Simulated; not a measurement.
# YOF: input, output and frames of a trajectory

All numbers below come from an electronic-structure code, DFT PBE, scalar-relativistic, plane waves, PAW. The runs took a 420 eV cutoff, a shifted (0.0, 0.0, 0.5 steps) 3×3×2 mesh and Fermi–Dirac smearing (0.078 eV). The mesh is coarse. No spin polarisation.

24 atoms, starting at 1.02 times the perfect crystal's volume (space group R-3m); Langevin thermostat at 900 K (friction 0.02 fs⁻¹), fixed cell; 41 steps of 2 fs. The run is short and not equilibrated.

Self-consistency was reached.

Time: 14 min on 4 threads of Intel(R) Xeon(R) Processor @ 2.50GHz (Skylake/Cascade Lake), with other jobs on the host, peak memory 1.3 GiB.

Command:
```bash
dft run input.yaml --threads 4 --pin off --max-ram 9216MiB --backend cpu --events-out ev --progress --plain --runs-dir out
```

Input:
```yaml
crystal:
  lattice:
    - [3.8447988907, 6.6593870236, 0.0]
    - [-3.8447988907, 6.6593870236, 0.0]
    - [0.0, 4.439591349, 6.4118122224]
  atoms:
    - { symbol: "Y", position: [0.7507387542, 0.762047263, 0.7098276417] }
    - { symbol: "Y", position: [0.7599957637, 0.2500134618, 0.7284122309] }
    - { symbol: "Y", position: [0.2432575077, 0.745259154, 0.7359943087] }
    - { symbol: "Y", position: [0.2629853692, 0.2553252374, 0.7288323528] }
    - { symbol: "Y", position: [0.2212457322, 0.2463837202, 0.281618244] }
    - { symbol: "Y", position: [0.2461186164, 0.7421067017, 0.2787528543] }
    - { symbol: "Y", position: [0.7330752671, 0.2455263357, 0.2722068005] }
    - { symbol: "Y", position: [0.7262843992, 0.7341540685, 0.2932183012] }
    - { symbol: O, position: [0.8562638463, 0.8817451975, 0.3632280527] }
    - { symbol: O, position: [0.883957215, 0.3566512665, 0.3789660764] }
    - { symbol: O, position: [0.3770375583, 0.8762090618, 0.3682630874] }
    - { symbol: O, position: [0.3810513448, 0.3750645717, 0.3769309984] }
    - { symbol: O, position: [0.1192634034, 0.1131523302, 0.6301043733] }
    - { symbol: O, position: [0.115186516, 0.6108371023, 0.623583665] }
    - { symbol: O, position: [0.6239258824, 0.1117581925, 0.6289144079] }
    - { symbol: O, position: [0.631036648, 0.6040583925, 0.6408010784] }
    - { symbol: F, position: [0.6138087202, 0.6609607968, 0.0906940111] }
    - { symbol: F, position: [0.6354375348, 0.1430166833, 0.0902122775] }
    - { symbol: F, position: [0.0963238663, 0.6221623965, 0.1338609705] }
    - { symbol: F, position: [0.1546396175, 0.1094539147, 0.0996215379] }
    - { symbol: F, position: [0.3774235461, 0.3842842353, 0.8749513685] }
    - { symbol: F, position: [0.364871504, 0.8403424477, 0.8813183675] }
    - { symbol: F, position: [0.8663619807, 0.3671222118, 0.9089205304] }
    - { symbol: F, position: [0.8742094875, 0.8634069137, 0.8893734451] }
basis:
  ecutwfc: 420
kpoints:
  mp_grid: { grid: [3, 3, 2], shift: [0.0, 0.0, 0.5] }
hamiltonian:
  xc: pbe
scf:
  occupations: { method: fermi_dirac, width: 0.0776 }
  lower_state_search: "off"
  convergence: { dr2_threshold: 1.0e-07 }
output:
  forces: true
  stress: true
md:
  timestep: 2.0
  n_steps: 41
  ensemble: nvt_langevin
  temperature: 900.0
  initial_velocities: maxwell_boltzmann
  seed: 8823
  friction: 0.02
```

Output (its end):
```
...
  E_band       = -930.149650
  E_kinetic    = 5524.328631
  E_local      = -11485.093461  (includes V_loc(G=0)·N_el)
  E_nonlocal   = 1367.293241
  E_hartree    = 4048.689613
  E_xc         = -2637.291452
  E_vxc        = -3192.703182  (∫ρ·V_xc dr)
  E_paw        = -25472.882137  (= ΣΔE_a)
  E_vpaw       = -1241.389490  (= ΣTr[D̂ρ^β])
  E_aug_tail   = 0.036285  (compensation charges beyond the density's cutoff)
  E_ewald      = -13188.769054
  E_smearing   = -0.000000  (= −TS)
  E_closure    = 0.000000  (closes the sum)
  Σ components = -41843.688334   (vs F -41843.688334, Δ=0.00e0)
--- Forces (eV/Å), atoms counted from 1 ---
  atom   1  Y      1.93355590     0.15182379     0.72360480
  atom   2  Y      1.01621463     1.21933863    -0.10617415
  atom   3  Y      0.08682181     0.24316803    -0.55923507
  atom   4  Y     -0.57506237    -1.03371275     0.25532305
  atom   5  Y      1.76515577     0.89430088    -0.14268887
  atom   6  Y      0.20002524     0.15508447    -0.51788891
  atom   7  Y      0.82337293     0.26164607    -0.80120434
  atom   8  Y     -0.27558005     0.49550527     1.28606706
  atom   9  O      0.23947104     1.68619596    -0.15793344
  atom  10  O     -2.70096451    -1.38593130     0.00698975
  atom  11  O      0.34310562     0.06771393    -0.41737356
  atom  12  O     -0.88765136    -0.51861081    -0.71434165
  atom  13  O     -0.34553673     1.12025914     0.69855615
  atom  14  O      1.06827359     0.80756970     1.04129363
  atom  15  O     -0.83367479     1.65863063     0.47993560
  atom  16  O      0.12766168    -2.17235876    -0.52577330
  atom  17  F     -0.13675822    -1.30195521    -0.11740717
  atom  18  F     -0.33911173    -1.20330871    -0.11134950
  atom  19  F      0.09112816    -2.38237028     0.54720900
  atom  20  F     -0.41273865     0.02807824     0.62917811
  atom  21  F     -0.54886161    -0.27324992     0.29805541
  atom  22  F     -0.92343077     0.40581010    -0.66850073
  atom  23  F      0.27214882     0.64280776    -0.37011737
  atom  24  F      0.01246612     0.43334983    -0.75596240
  max |Σ_I F_I| component: 2.62e-4 eV/Å
--- Stress (GPa, compression-positive) ---
        3.937961       0.078772       0.269621
        0.078773       3.443150      -0.631848
        0.269621      -0.631848       4.721463
  P = ⅓ Tr σ = 4.0342 GPa (40.342 kbar)
--- MD trajectory: 41 steps, t = 0.0 → 82.0 fs ---
  final state: T = 824.4 K   F+E_penalty+E_count = -41843.68833357 eV   E_kin = 2.557337 eV
```

Frames along the run (Å, eV/Å; dE is the potential energy from the first frame):

```xyz
24
Lattice="3.845 6.659 0.000 -3.845 6.659 0.000 0.000 4.440 6.412" Properties=species:S:1:pos:R:3:forces:R:3 pbc="T T T" time_fs=0.00 dE_eV=0.0000 T_K=862
Y    -0.043   13.226    4.551    0.410    0.121    0.544
Y     1.961    9.960    4.670    0.452   -0.057    0.007
Y    -1.930    9.850    4.719   -0.487    0.680   -0.804
Y     0.029    6.687    4.673    0.018   -0.951   -0.790
Y    -0.097    4.364    1.806    1.151    0.852    0.477
Y    -1.907    7.819    1.787   -0.012   -0.942   -0.050
Y     1.875    7.725    1.745    0.317   -0.480    0.369
Y    -0.030   11.027    1.880    0.252    0.270   -0.513
O    -0.098   13.187    2.329    0.139    0.829   -0.333
O     2.027    9.944    2.430   -1.161   -0.933   -0.870
O    -1.919    9.981    2.361   -0.127   -0.320    0.505
O     0.023    6.709    2.417   -0.120   -0.354   -0.830
O     0.023    4.345    4.040   -0.104    0.727    0.416
O    -1.906    7.603    3.998   -0.312    0.839    0.500
O     1.969    7.691    4.032   -0.564    0.351    0.745
O     0.104   11.070    4.109   -0.309   -0.399   -0.489
F    -0.181    8.892    0.582    0.406   -0.044    0.660
F     1.893    5.585    0.578   -0.140   -0.428    0.577
F    -2.022    5.379    0.858    0.667    0.339   -0.394
F     0.174    2.201    0.639   -0.308    0.228    0.072
F    -0.026    8.957    5.610   -0.112   -0.843    0.436
F    -1.828   11.939    5.651   -0.394    0.414    0.275
F     1.919   12.249    5.828    0.258    0.216   -0.331
F     0.042   15.520    5.702    0.081   -0.112   -0.177
24
Lattice="3.845 6.659 0.000 -3.845 6.659 0.000 0.000 4.440 6.412" Properties=species:S:1:pos:R:3:forces:R:3 pbc="T T T" time_fs=10.00 dE_eV=0.1504 T_K=789
Y    -0.094   13.257    4.498    0.566    0.043    0.994
Y     1.996    9.965    4.691   -0.305   -0.098   -0.376
Y    -1.964    9.850    4.711    0.252    0.528   -0.217
Y     0.018    6.612    4.640    0.196   -0.054   -0.351
Y    -0.066    4.351    1.834    0.967    0.831   -0.221
Y    -1.906    7.835    1.839   -0.241   -1.200   -0.881
Y     1.864    7.759    1.747    0.417   -0.535   -0.239
Y     0.010   11.022    1.888   -0.244    0.590   -0.430
O    -0.124   13.272    2.281    0.538   -0.199   -0.467
O     1.997    9.938    2.378   -0.822   -0.313   -0.342
O    -1.991    9.935    2.442    1.047    0.419   -0.076
O     0.074    6.727    2.395   -0.863   -0.923   -0.270
O     0.079    4.354    4.039   -0.802    0.659    0.332
O    -1.981    7.615    3.987    0.331    0.551    0.824
O     1.968    7.701    3.983   -0.673    0.447    0.909
O     0.103   11.138    4.084   -0.192   -0.877   -0.623
F    -0.171    8.750    0.584    0.525    0.725    0.668
F     1.904    5.583    0.519   -0.244   -0.456    0.978
F    -1.993    5.374    0.783    0.456    0.073   -0.093
F     0.248    2.275    0.656   -0.618    0.212   -0.177
F     0.061    8.909    5.490   -0.630   -0.543    0.400
F    -1.871   11.970    5.688   -0.442    0.201   -0.200
F     1.973   12.258    5.766    0.412    0.128   -0.158
F    -0.035   15.512    5.678    0.371   -0.210    0.016
24
Lattice="3.845 6.659 0.000 -3.845 6.659 0.000 0.000 4.440 6.412" Properties=species:S:1:pos:R:3:forces:R:3 pbc="T T T" time_fs=20.00 dE_eV=0.6014 T_K=764
Y    -0.108   13.263    4.437    0.038    0.975    1.276
Y     2.023    9.990    4.688   -1.032   -0.514   -0.429
Y    -1.992    9.871    4.718    0.954    0.079   -0.028
Y     0.001    6.551    4.608    0.756    1.171   -0.086
Y    -0.016    4.358    1.854    0.735    0.751   -0.772
Y    -1.905    7.858    1.861   -0.229   -1.215   -1.122
Y     1.863    7.786    1.752    0.436   -0.626   -0.269
Y     0.065   11.030    1.876   -0.736    0.611   -0.641
O    -0.068   13.358    2.221    0.090   -0.537   -0.330
O     1.949    9.928    2.308   -0.111    0.359    0.225
O    -1.989    9.929    2.501    1.353    0.615   -0.353
O     0.122    6.707    2.368   -1.360   -1.210    0.113
O     0.130    4.360    4.030   -1.443    0.568    0.321
O    -2.021    7.600    3.989    0.641    0.632    0.844
O     1.915    7.757    4.004    0.220   -0.005    0.170
O     0.090   11.217    4.018    0.168   -1.436   -0.209
F    -0.167    8.680    0.626    0.865    1.086    0.338
F     1.858    5.557    0.541   -0.137   -0.348    0.624
F    -1.968    5.402    0.745    0.375   -0.042   -0.145
F     0.294    2.385    0.687   -0.688    0.064   -0.358
F     0.098    8.887    5.340   -1.021   -0.031    0.589
F    -1.887   12.091    5.690   -0.533   -0.340   -0.469
F     2.098   12.297    5.726   -0.102   -0.411    0.238
F    -0.097   15.521    5.598    0.760   -0.195    0.474
24
Lattice="3.845 6.659 0.000 -3.845 6.659 0.000 0.000 4.440 6.412" Properties=species:S:1:pos:R:3:forces:R:3 pbc="T T T" time_fs=30.00 dE_eV=0.9528 T_K=724
Y    -0.139   13.251    4.402    0.280    1.530    1.210
Y     2.035   10.001    4.678   -1.600   -0.599   -0.206
Y    -1.999    9.902    4.716    1.369   -0.188   -0.178
Y    -0.007    6.526    4.568    1.030    2.186    0.091
Y     0.023    4.359    1.868    0.566    1.120   -0.984
Y    -1.904    7.873    1.879   -0.017   -0.727   -1.113
Y     1.875    7.802    1.755   -0.112   -0.765   -0.168
Y     0.125   11.029    1.846   -1.827    0.915   -0.939
O    -0.015   13.386    2.144   -0.461   -0.275    0.176
O     1.859    9.961    2.272    1.411   -0.336    0.619
O    -1.905   10.005    2.495    0.769   -0.019   -0.273
O     0.112    6.632    2.361   -0.930   -0.312    0.104
O     0.134    4.401    4.029   -1.573   -0.236    0.281
O    -2.045    7.667    4.003    0.276    0.242    0.467
O     1.879    7.829    4.034    0.895   -0.516   -0.719
O     0.071   11.230    3.973    0.446   -1.009    0.397
F    -0.147    8.674    0.651    0.888    0.868    0.122
F     1.771    5.532    0.603    0.137   -0.112   -0.193
F    -1.910    5.447    0.750    0.276   -0.026   -0.404
F     0.300    2.511    0.695   -0.564   -0.489   -0.338
F     0.045    8.894    5.200   -0.815    0.264    0.827
F    -1.935   12.203    5.663   -0.322   -0.535   -0.409
F     2.181   12.372    5.690   -0.801   -0.977    0.805
F    -0.096   15.521    5.539    0.678   -0.004    0.825
24
Lattice="3.845 6.659 0.000 -3.845 6.659 0.000 0.000 4.440 6.412" Properties=species:S:1:pos:R:3:forces:R:3 pbc="T T T" time_fs=40.00 dE_eV=1.2970 T_K=561
Y    -0.155   13.254    4.383    0.614    1.031    1.070
Y     2.013   10.003    4.666   -1.525   -0.267   -0.260
Y    -1.990    9.925    4.708    1.325    0.034   -0.375
Y    -0.005    6.527    4.546    0.741    2.366    0.030
Y     0.046    4.356    1.870    0.340    1.505   -0.511
Y    -1.911    7.866    1.895    0.500   -0.070   -1.079
Y     1.884    7.773    1.748   -0.654   -0.168   -0.245
Y     0.165   11.033    1.791   -1.955    0.911   -0.726
O     0.007   13.404    2.100   -0.630   -0.239    0.531
O     1.849    9.977    2.256    1.876   -0.700    0.508
O    -1.761   10.124    2.481   -0.659   -1.084   -0.500
O     0.022    6.571    2.329   -0.199    0.654    0.549
O     0.101    4.408    4.032   -1.294   -0.538    0.163
O    -2.060    7.740    4.024   -0.264   -0.430   -0.235
O     1.896    7.927    4.012    0.773   -1.568   -0.923
O     0.069   11.160    3.963    0.726    0.637    0.809
F    -0.088    8.681    0.667    0.495    0.589   -0.100
F     1.713    5.526    0.658    0.381    0.080   -0.774
F    -1.861    5.541    0.716    0.068   -0.179   -0.434
F     0.245    2.636    0.667   -0.040   -1.395   -0.474
F    -0.073    8.855    5.103    0.152    0.244    1.053
F    -1.995   12.285    5.606    0.103   -0.394   -0.184
F     2.229   12.393    5.691   -1.084   -1.061    0.940
F    -0.049   15.519    5.495    0.211    0.042    1.167
24
Lattice="3.845 6.659 0.000 -3.845 6.659 0.000 0.000 4.440 6.412" Properties=species:S:1:pos:R:3:forces:R:3 pbc="T T T" time_fs=52.00 dE_eV=1.2552 T_K=568
Y    -0.191   13.274    4.377    1.243    0.239    1.049
Y     1.965    9.978    4.638   -0.647    0.283   -0.196
Y    -1.960    9.927    4.713    0.344    0.499   -0.849
Y     0.007    6.565    4.561    0.035    1.272   -0.055
Y     0.063    4.358    1.846    0.078    1.764    0.710
Y    -1.925    7.822    1.904    0.589    0.207   -1.231
Y     1.870    7.718    1.740   -0.840    0.550   -0.829
Y     0.176   11.022    1.743   -0.945    0.638   -0.272
O    -0.053   13.372    2.118    0.084   -0.357    0.383
O     1.893    9.965    2.252    1.447   -0.200   -0.109
O    -1.662   10.204    2.465   -1.833   -1.375   -0.289
O    -0.062    6.601    2.345    0.152    0.321    0.454
O    -0.003    4.406    4.069    0.099   -0.589   -0.542
O    -2.116    7.761    4.003   -0.281   -0.345   -0.262
O     1.932    7.930    3.924    0.158   -1.789   -0.084
O     0.177   11.074    4.014   -0.209    1.662    0.442
F    -0.015    8.729    0.688   -0.065    0.344   -0.187
F     1.684    5.575    0.644    0.151   -0.111   -0.674
F    -1.854    5.693    0.617   -0.002   -0.556   -0.006
F     0.205    2.695    0.621    0.400   -1.780   -0.519
F    -0.150    8.788    5.099    0.709    0.185    1.081
F    -1.995   12.302    5.557    0.223   -0.159   -0.148
F     2.255   12.372    5.696   -1.008   -0.677    0.961
F    -0.041   15.500    5.530    0.117   -0.026    1.173
24
Lattice="3.845 6.659 0.000 -3.845 6.659 0.000 0.000 4.440 6.412" Properties=species:S:1:pos:R:3:forces:R:3 pbc="T T T" time_fs=62.00 dE_eV=1.0259 T_K=734
Y    -0.212   13.274    4.391    1.828    0.257    0.866
Y     1.927    9.960    4.629    0.305    0.122   -0.234
Y    -1.937    9.940    4.709   -0.244    0.221   -0.886
Y     0.022    6.600    4.594   -0.551    0.031    0.235
Y     0.087    4.365    1.845   -0.303    1.284    0.688
Y    -1.939    7.821    1.903    0.268    0.022   -1.458
Y     1.843    7.671    1.752   -0.453    1.081   -1.730
Y     0.162   11.017    1.728    0.063    0.343   -0.033
O    -0.100   13.314    2.124    0.646   -0.452    0.278
O     1.997    9.966    2.265    0.219    0.369   -0.480
O    -1.677   10.179    2.456   -1.425   -0.924   -0.041
O    -0.090    6.669    2.425    0.197   -0.392   -0.268
O    -0.081    4.380    4.075    1.323   -0.125   -0.343
O    -2.165    7.720    3.963    0.123    0.481    0.551
O     1.960    7.873    3.836   -0.401   -0.982    1.456
O     0.249   11.110    4.044   -1.170    0.954   -0.038
F     0.083    8.804    0.702   -0.519    0.151   -0.016
F     1.708    5.660    0.604   -0.361   -0.749   -0.294
F    -1.851    5.816    0.543    0.065   -0.938    0.354
F     0.237    2.652    0.597    0.571   -1.198   -0.034
F    -0.144    8.740    5.173    0.410    0.694    0.767
F    -1.890   12.318    5.583   -0.424   -0.119   -0.427
F     2.249   12.350    5.772   -0.457   -0.250    0.355
F    -0.083   15.471    5.632    0.291    0.118    0.732
24
Lattice="3.845 6.659 0.000 -3.845 6.659 0.000 0.000 4.440 6.412" Properties=species:S:1:pos:R:3:forces:R:3 pbc="T T T" time_fs=72.00 dE_eV=1.2288 T_K=932
Y    -0.219   13.269    4.410    2.281    0.718    0.654
Y     1.903    9.933    4.624    0.818    0.717   -0.283
Y    -1.913    9.954    4.697   -0.393    0.141   -0.745
Y     0.036    6.638    4.627   -0.785   -0.917    0.384
Y     0.098    4.379    1.857    0.294    1.017    0.235
Y    -1.954    7.833    1.885    0.136   -0.256   -1.202
Y     1.807    7.663    1.747    0.323    0.839   -1.963
Y     0.156   11.010    1.716    0.065    0.524    0.377
O    -0.118   13.193    2.154    0.355    0.448   -0.165
O     2.114   10.042    2.258   -1.227   -0.285   -0.315
O    -1.726   10.125    2.460   -0.410   -0.499   -0.175
O    -0.049    6.704    2.502   -0.432   -0.534   -0.948
O    -0.019    4.304    4.056    0.920    0.401    0.434
O    -2.184    7.696    3.942    0.587    0.893    1.014
O     1.961    7.804    3.800   -0.611    0.327    2.133
O     0.254   11.228    4.084   -0.609   -1.364   -0.349
F     0.116    8.898    0.731   -0.480   -0.370    0.190
F     1.647    5.739    0.580   -0.434   -1.258   -0.220
F    -1.848    5.953    0.499    0.154   -1.403    0.586
F     0.326    2.586    0.544    0.367   -0.704    0.611
F    -0.064    8.740    5.273   -0.091    0.977    0.355
F    -1.790   12.323    5.583   -1.081   -0.002   -0.371
F     2.217   12.280    5.835    0.185    0.246   -0.288
F    -0.086   15.463    5.777    0.067    0.344    0.052
24
Lattice="3.845 6.659 0.000 -3.845 6.659 0.000 0.000 4.440 6.412" Properties=species:S:1:pos:R:3:forces:R:3 pbc="T T T" time_fs=82.00 dE_eV=1.9221 T_K=824
Y    -0.193   13.261    4.430    1.934    0.152    0.724
Y     1.900    9.905    4.620    1.016    1.219   -0.106
Y    -1.905    9.964    4.679    0.087    0.243   -0.559
Y     0.043    6.685    4.664   -0.575   -1.034    0.255
Y     0.098    4.420    1.868    1.765    0.894   -0.143
Y    -1.969    7.815    1.852    0.200    0.155   -0.518
Y     1.790    7.674    1.734    0.823    0.262   -0.801
Y     0.149   11.002    1.697   -0.276    0.496    1.286
O    -0.187   13.067    2.173    0.239    1.686   -0.158
O     2.207   10.119    2.236   -2.701   -1.386    0.007
O    -1.776   10.036    2.457    0.343    0.068   -0.417
O     0.008    6.715    2.519   -0.888   -0.519   -0.714
O     0.087    4.198    4.049   -0.346    1.120    0.699
O    -2.203    7.684    3.945    1.068    0.808    1.041
O     1.944    7.698    3.913   -0.834    1.659    0.480
O     0.201   11.233    4.118    0.128   -2.172   -0.526
F     0.107    8.977    0.803   -0.137   -1.302   -0.117
F     1.591    5.771    0.561   -0.339   -1.203   -0.111
F    -1.822    6.072    0.522    0.091   -2.382    0.547
F     0.451    2.455    0.536   -0.413    0.028    0.629
F     0.015    8.853    5.375   -0.549   -0.273    0.298
F    -1.763   12.279    5.592   -0.923    0.406   -0.669
F     2.231   12.199    5.839    0.272    0.643   -0.370
F    -0.106   15.479    5.909    0.012    0.433   -0.756
```